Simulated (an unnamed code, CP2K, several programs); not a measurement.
Energy against volume for ZnGa2S4 (I-4) from a database structure, at fixed shape and fractional coordinates, computed by several methods (PBE and r2SCAN, where shown, with plane waves in the unnamed code); the cell shown is that of r2SCAN. With free coordinates or axes held, a curve is too stiff, and on another method's shape its minimum isn't the method's own volume. The symmetry is I-4 (No. 82, tetragonal); conventional cell a = 5.313 Å, c = 10.394 Å, 20.95 Å³ an atom. Zn is surrounded by 4 S at 2.34 Å; Ga is surrounded by 4 S at 2.28 Å; Ga is surrounded by 4 S at 2.29 Å; S is surrounded by 2 Ga at 2.28–2.29 Å and 1 Zn at 2.34 Å. No spin polarisation and no zero-point or thermal motion. Energies count from each curve's lowest point; fits are third-order Birch-Murnaghan.

```yaml
crystal:
  lattice:
    - [-2.65626, 2.65626, 5.19680]
    - [2.65626, -2.65626, 5.19680]
    - [2.65626, 2.65626, -5.19680]
  atoms:
    - { symbol: Zn, position: [0.25000, 0.75000, 0.50000] }
    - { symbol: Ga, position: [0.00000, 0.00000, 0.00000] }
    - { symbol: Ga, position: [0.75000, 0.25000, 0.50000] }
    - { symbol: S, position: [0.37892, 0.37020, 0.50926] }
    - { symbol: S, position: [0.62980, 0.13906, 0.00872] }
    - { symbol: S, position: [0.86094, 0.86966, 0.49074] }
    - { symbol: S, position: [0.13034, 0.62108, 0.99128] }
```

light PBE (260 eV, its own mesh), on the shape of the cell shown:
```tsv
V (Å³/atom)	E (meV/atom)
19.276	73.11
20.115	28.99
20.953	6.87
21.791	0.00
22.629	4.47
23.467	29.77
```
The points scatter about a smooth fit, as a low cutoff and a light mesh can make them, so no fit is quoted.

r2SCAN, on the shape of its own relaxed cell:
```
V (Å³/atom)  E (meV/atom)
     19.696         20.65
     20.324          4.87
     20.953          0.00
     21.581          4.41
     22.210         16.70
```
V₀ = 20.95 Å³ an atom and B₀ = 79 GPa.

Question: PBE, on the shape of its own relaxed cell, gives
```
V (Å³/atom)  E (meV/atom)
     20.346         18.58
     20.995          4.38
     21.644          0.00
     22.294          3.93
     22.943         14.90
```
What equilibrium volume and bulk modulus follow?

Answer: V₀ = 21.64 Å³ an atom and B₀ = 68 GPa.

Question: PBE/SZV (CP2K), on the shape of the cell shown, gives
```csv
V (Å³/atom),E (meV/atom)
18.438,136.19
19.696,37.76
20.953,0.00
22.210,6.36
23.467,44.82
```
What equilibrium volume and bulk modulus follow?

Answer: V₀ = 21.36 Å³ an atom and B₀ = 85 GPa.

PBE/DZVP (CP2K), on the shape of the cell shown:

| V (Å³/atom) | E (meV/atom) |
| --- | --- |
| 18.438 | 139.84 |
| 19.696 | 45.20 |
| 20.953 | 3.50 |
| 22.210 | 0.00 |
| 23.467 | 24.02 |

V₀ = 21.70 Å³ an atom and B₀ = 68 GPa.

Wall time of the runs with 7 atoms in the input, where recorded: PBE single point in the unnamed code (11 runs), 2.7 to 11 s each; r2SCAN single point in the unnamed code (5 runs), 23 to 25 s each. They ran on 2 threads of Arm Neoverse V1. The hosts were shared with other jobs. The unnamed code was a development build.
